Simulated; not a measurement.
The system is TiO2.

```xyz
6
Lattice="4.5998 0.0000 0.0000 0.0000 4.5998 0.0000 0.0000 0.0000 2.9592" Properties=species:S:1:pos:R:3 pbc="T T T"
Ti    0.0000    0.0000    1.4796
Ti    2.2999    2.2999    0.0000
O     1.3998    1.3998    1.4796
O     0.9001    3.6997    0.0000
O     3.6997    0.9001    0.0000
O     3.2000    3.2000    1.4796
```

The cell is a database's computed one.

Base run:

| Quantity | Value |
| --- | --- |
| Program | unnamed code |
| Functional | LDA |
| Potentials or basis | all-electron LAPW, scalar-relativistic |
| Cutoff | 379 eV (chosen from the basis error) |
| Basis error allowed | 0.002 eV/atom |
| k mesh | 6 × 6 × 9 |
| Occupations | fermi-dirac, width 0.05 eV |
| Spin | no spin polarisation |

Its results: band gap on the k mesh 1.78 eV, direct; pressure -8.8 GPa; largest force 0.127 eV/Å.

Q: After a change of settings the same cell gave: band gap on the k mesh 1.86 eV, direct; pressure 4.2 GPa; largest force 0.004 eV/Å. Which change was it?
A. functional from LDA to PBEsol
B. functional from LDA to r2SCAN
C. functional from LDA to PBE

A: C.

PBE binds less tightly than LDA, so the same cell stands under more pressure.

Wall times with 6 atoms in the input: LDA band structure, 8.5 s; PBEsol band structure, 8.7 s; PBE band structure, 9.6 s; r2SCAN band structure, 9.7 s. They ran on 4 threads of AMD EPYC 9R45 (Zen 5). Each time covers all that its run computed. The hosts were shared, and the program was a development build.
